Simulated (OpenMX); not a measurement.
Te2Au under changes of volume

One of the cells (27.377 Å³/atom); the others are scaled copies at fixed shape and fractional positions:

```
Au Te
1.0
     3.62117   -2.22192    0.00000
     3.62117    2.22192    0.00000
    -0.00339    0.00000    5.10388
Au Te
1 2
Direct
  0.00000 0.00000 0.00000
  0.31065 0.31065 0.71167
  0.68935 0.68935 0.28833
```

| Item | Value |
| --- | --- |
| Program | OpenMX 3.8.5 |
| Functional | PBE |
| Potentials or basis | OpenMX 2013 PBE set, Au7.0-s3p2d2f1, Te7.0-s3p2d2f1, fixed grid of 50 × 50 × 70 points |
| k mesh | 7 × 7 × 5 |
| Occupations | fermi-dirac, width 0.05 eV |
| Spin | no spin polarisation |

```tsv
volume (Å³/atom)	energy over the lowest point (meV/atom)	largest force (eV/Å)
25.230	76.42	1.095
25.767	48.89	0.880
26.303	28.15	0.725
27.377	?	?
27.914	0.04	0.309
28.451	0.00	0.244
```

What does the run at 27.377 Å³/atom give?

Energy over the lowest point 4.40 meV/atom; largest force 0.458 eV/Å.

Worked out: A Birch-Murnaghan fit of order 3 (a polynomial in V^(-2/3)) to the other rows has its minimum at 28.18 Å³/atom with B0 = V·E''(V) = 64 GPa and B' = 5.0 at fixed shape and positions, which overstates the stiffness. It gives 4.37 meV/atom at 27.377 Å³/atom, against the run's 4.40.

Energies are extrapolated to zero smearing.

Caveats: the basis has few d functions beyond the semicore shells, which can make volumes several per cent too large; the basis of atomic orbitals isn't converged, which shifts pressures, moduli and gaps; forces of over 1 eV/Å show positions far from the minimum, so gaps and moduli don't describe the material at rest (some runs).

Run times: 6 timed runs behind this (PBE single point; inputs of 3 atoms) took 5.1 to 6.5 min of wall time each (median 5.8 min), on one thread of Intel Xeon at 2.7 GHz. Launch command: `openmx Te2Au.dat -nt 1 > Te2Au.std`. The hosts were shared, so the times are rough.
